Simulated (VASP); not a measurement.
# ZrH (P4_2/mmc) in VASP: single point with PBE

Aim: the single point of ZrH with PBE.

All numbers are computed with VASP 6.6.1; they aren't measurements. Logs are shortened: lines on timing, memory, paths and dates and some standing lists are left out, and cuts for length are marked.

**1. Starting point**

Symmetry: P4_2/mmc, No. 131, tetragonal system. Conventional cell: a = 3.243 Å, b = 3.243 Å, c = 4.948 Å, α = 90.00°, β = 90.00°, γ = 90.00°. Zr (site symmetry mmm) is surrounded by 4 H at 2.04 Å. H (site symmetry -4m2) has 4 Zr at 2.04 Å as nearest neighbours.

**2. Single point, PBE**

Input file INCAR:

```
PREC = Accurate
ENCUT = 520
EDIFF = 1E-5
ISMEAR = 0
SIGMA = 0.05
LREAL = False
LASPH = True
NELM = 100
ALGO = Fast
ISIF = 2
LWAVE = False
LCHARG = False
GGA = PE
KPAR = 2
```

Input file KPOINTS:

```
Automatic mesh
0
Gamma
  6 6 4
```

Input file POSCAR:

```
ZrH
1.0
    3.2427916500      0.0000000000      0.0000000000
    0.0000000000      3.2427916500      0.0000000000
    0.0000000000      0.0000000000      4.9479999500
Zr H
2 2
Direct
    0.0000000000      0.5000000000      0.0000000000
    0.5000000000      0.0000000000      0.5000000000
    0.0000000000      0.0000000000      0.7500000000
    0.0000000000      0.0000000000      0.2500000000
```

Potentials or basis: VASP PAW PBE potentials, release 64 (Zr_sv, H).

The run is started by

```bash
$ cat potpaw_PBE.64/Zr_sv/POTCAR potpaw_PBE.64/H/POTCAR > POTCAR
$ mpirun -np 2 vasp_std > vasp.out
```

OUTCAR:

```text
PREC = Accurate
   ENCUT = 520
   EDIFF = 1E-5
   ISMEAR = 0
   LREAL = False
   LASPH = True
   NELM = 100
   ISIF = 2
   GGA = PE

 ion  position               nearest neighbor table
   1  0.000  0.500  0.000-   3 2.04   4 2.04   3 2.04   4 2.04   2 3.37   2 3.37   2 3.37   2 3.37
                             2 3.37   2 3.37   2 3.37   2 3.37
   2  0.500  0.000  0.500-   3 2.04   4 2.04   3 2.04   4 2.04   1 3.37   1 3.37   1 3.37   1 3.37
                             1 3.37   1 3.37   1 3.37   1 3.37
   3  0.000  0.000  0.750-   1 2.04   2 2.04   1 2.04   2 2.04
   4  0.000  0.000  0.250-   1 2.04   2 2.04   1 2.04   2 2.04

  LATTYP: Found a simple tetragonal cell.
 ALAT       =     3.2427916500
 C/A-ratio  =     1.5258457786

  Lattice vectors:

 A1 = (   3.2427916500,   0.0000000000,   0.0000000000)
 A2 = (   0.0000000000,   3.2427916500,   0.0000000000)
 A3 = (   0.0000000000,   0.0000000000,   4.9479999500)

Analysis of symmetry for initial positions (statically):
=====================================================================
 Subroutine PRICEL returns:
 Original cell was already a primitive cell.

 Routine SETGRP: Setting up the symmetry group for a
 simple tetragonal supercell.

 Subroutine GETGRP returns: Found 16 space group operations
 (whereof  8 operations were pure point group operations)
 out of a pool of 16 trial point group operations.

The static configuration has the point symmetry D_2h.
 The point group associated with its full space group is D_4h.

Analysis of symmetry for dynamics (positions and initial velocities):
=====================================================================
 Subroutine PRICEL returns:
 Original cell was already a primitive cell.

 Routine SETGRP: Setting up the symmetry group for a
 simple tetragonal supercell.

 Subroutine GETGRP returns: Found 16 space group operations
 (whereof  8 operations were pure point group operations)
 out of a pool of 16 trial point group operations.

The dynamic configuration has the point symmetry D_2h.
 The point group associated with its full space group is D_4h.

 Subroutine INISYM returns: Found 16 space group operations
 (whereof  8 operations are pure point group operations),
 and found     1 'primitive' translations

----------------------------------------------------------------------------------------

                                     Primitive cell

  volume of cell :      52.0317

  direct lattice vectors                    reciprocal lattice vectors
[... 89 lines left out ...]
   ENCUT  =  520.0 eV  38.22 Ry    6.18 a.u.   6.03  6.03  9.20*2*pi/ulx,y,z
   NELM   =    100;   NELMIN=  2; NELMDL= -5     # of ELM steps
   EDIFF  = 0.1E-04   stopping-criterion for ELM
   LREAL  =      F    real-space projection
   EDIFFG = 0.1E-03   stopping-criterion for IOM
   NSW    =      0    number of steps for IOM
   IBRION =     -1    ionic relax: 0-MD 1-quasi-New 2-CG
   NFREE  =      0    steps in history (QN), initial steepest desc. (CG)
   ISIF   =      2    stress and relaxation
   ISYM   =      2    0-nonsym 1-usesym 2-fastsym
   POTIM  = 0.5000    time-step for ionic-motion
   TEBEG  =    0.0;   TEEND  =   0.0 temperature during run
   PSTRESS=    0.0 pullay stress
   NELECT =      26.0000    total number of electrons
   NUPDOWN=      -1.0000    fix difference up-down
   EMIN   =  10.00;   EMAX   =-10.00  energy-range for DOS
   EFERMI =   0.00;   METHOD = LEGACY
   ISMEAR =     0;   SIGMA  =   0.05  broadening in eV -4-tet -1-fermi 0-gaus
   EFERMI_NEDOS =   21; number of points for ismear=-14 and -15
   IALGO  =     68    algorithm
   IMIX   =      4    mixing-type and parameters
     AMIX     =   0.40;   BMIX     =  1.00
     AMIX_MAG =   1.60;   BMIX_MAG =  1.00
  volume/ion in A,a.u.               =      13.01        87.78
  Fermi-wavevector in a.u.,A,eV,Ry     =   1.299102  2.454947 22.962101  1.687667
  Thomas-Fermi vector in A             =   2.430388
   LORBIT       =      0    0 simple, 1 ext, 2 COOP (PROOUT), +10 PAW based schemes
   GGA     = PE    functional components
   LHFCALC =     F    Hartree Fock is set to
   AEXX    =    0.0000 exact exchange contribution
   IVDW    =     0    specifies the selected vdW correction
   LEPSILON=     F    determine dielectric tensor
   LRPA    =     F    only Hartree local field effects (RPA)
 non-spin polarized calculation
 RMM-DIIS sequential band-by-band and
 Gauss-broadening in eV      SIGMA  =   0.05
  energy-cutoff  :      520.00
  volume of cell :       52.03
 maximum number of plane-waves:      1416
   NGX = 13   NGY = 13   NGZ = 19

 number of electron      25.9999998 magnetization

 Free energy of the ion-electron system (eV)
  ---------------------------------------------------
  ext. energy  EPLUGINS =         0.00000000
  ---------------------------------------------------
  free energy    TOTEN  =       -25.52493395 eV

  energy without entropy =      -25.52244167  energy(sigma->0) =      -25.52368781

 E-fermi :   8.2010     XC(G=0): -11.0330

 val. band max:        8.1921744428   @ k =   0.5000   0.1667   0.0000
 cond. band min:       8.2078051573   @ k =   0.1667   0.0000   0.5000
 fundamental gap:      0.0156307146
 Fermi energy:         8.2010210990

 k-point     1 :       0.0000    0.0000    0.0000
  band No.  band energies     occupation
      1     -40.7033      2.00000
      2     -40.5969      2.00000
      3     -19.0716      2.00000
      4     -18.5703      2.00000
      5     -18.5703      2.00000
      6     -18.3790      2.00000
[... 457 lines left out ...]
      4     -19.0117      2.00000
      5     -18.5177      2.00000
      6     -18.4814      2.00000
[... 9 lines left out ...]
     16       9.3161      0.00000
     17      13.5137      0.00000

 [... further k-points ...]
[... 5 lines left out ...]
  --------------------------------------------------------------------------------------
  -------------------------------------------------------------------------------------
  Total        0.2022857      0.2022857      0.6183925     -0.0000000      0.0000000      0.0000000
  in kB        6.2288515      6.2288515     19.0417576     -0.0000000      0.0000000      0.0000000
  external PRESSURE =      10.4998202 kB  Pullay stress =       0.0000000 kB

 VOLUME and BASIS-vectors are now :
 -----------------------------------------------------------------------------
  energy-cutoff  :      520.00
  volume of cell :       52.03
      direct lattice vectors                 reciprocal lattice vectors
     3.242791650  0.000000000  0.000000000     0.308376272  0.000000000  0.000000000
     0.000000000  3.242791650  0.000000000     0.000000000  0.308376272  0.000000000
     0.000000000  0.000000000  4.947999950     0.000000000  0.000000000  0.202101861

 POSITION                                       TOTAL-FORCE (eV/Angst)
 -----------------------------------------------------------------------------------
      0.00000      1.62140      0.00000         0.000000      0.000000      0.000000
      1.62140      0.00000      2.47400         0.000000      0.000000      0.000000
      0.00000      0.00000      3.71100         0.000000      0.000000     -0.000000
      0.00000      0.00000      1.23700         0.000000     -0.000000      0.000000
 -----------------------------------------------------------------------------------
    total drift:                                0.000000      0.000000     -0.000000

  FREE ENERGIE OF THE ION-ELECTRON SYSTEM (eV)
  ---------------------------------------------------
  free  energy   TOTEN  =       -25.5249339536 eV

  energy  without entropy=      -25.5224416749  energy(sigma->0) =      -25.52368781
```

OSZICAR:

```text
N       E                     dE             d eps       ncg     rms          rms(c)
DAV:   1     0.224504389917E+03    0.22450E+03   -0.14485E+04  1020   0.151E+03
DAV:   2    -0.116172828939E+02   -0.23612E+03   -0.23387E+03  1232   0.410E+02
DAV:   3    -0.272917529503E+02   -0.15674E+02   -0.15577E+02  1921   0.815E+01
DAV:   4    -0.275864317326E+02   -0.29468E+00   -0.29460E+00  1200   0.125E+01
DAV:   5    -0.275962624106E+02   -0.98307E-02   -0.98291E-02  1681   0.144E+00    0.195E+01
RMM:   6    -0.257943431658E+02    0.18019E+01   -0.26779E+00  1041   0.110E+01    0.788E+00
RMM:   7    -0.254903244192E+02    0.30402E+00   -0.33883E+00  1170   0.960E+00    0.165E+00
RMM:   8    -0.255099478298E+02   -0.19623E-01   -0.31531E-01  1298   0.427E+00    0.951E-01
RMM:   9    -0.255227908922E+02   -0.12843E-01   -0.14778E-01  1562   0.180E+00    0.351E-01
RMM:  10    -0.255233122173E+02   -0.52133E-03   -0.30688E-02  1484   0.101E+00    0.108E-01
RMM:  11    -0.255244397191E+02   -0.11275E-02   -0.11764E-02  1656   0.487E-01    0.292E-02
RMM:  12    -0.255247278325E+02   -0.28811E-03   -0.28136E-03  1679   0.239E-01    0.303E-02
RMM:  13    -0.255248475792E+02   -0.11975E-03   -0.11712E-03  1468   0.139E-01    0.890E-03
RMM:  14    -0.255248958542E+02   -0.48275E-04   -0.43104E-04  1337   0.940E-02    0.848E-03
RMM:  15    -0.255249173542E+02   -0.21500E-04   -0.22913E-04  1261   0.641E-02    0.663E-03
RMM:  16    -0.255249282356E+02   -0.10881E-04   -0.10685E-04  1025   0.457E-02    0.685E-03
RMM:  17    -0.255249339536E+02   -0.57180E-05   -0.59207E-05   905   0.350E-02
   1 F= -.25524934E+02 E0= -.25523688E+02  d E =-.249228E-02
```

Wall time 9.5 s (2 MPI ranks of Intel Xeon 6975P-C (Granite Rapids), shared host); peak memory 0.15 GiB.

What came out:

```yaml
Free_energy: -25.5249 eV
Pressure: 1.0 GPa
Band_gap_on_the_k_mesh: none (metal or under the smearing width)
```

Stress tensor (GPa, compression positive):
```
0.62 0.00 0.00
0.00 0.62 0.00
0.00 0.00 1.90
```
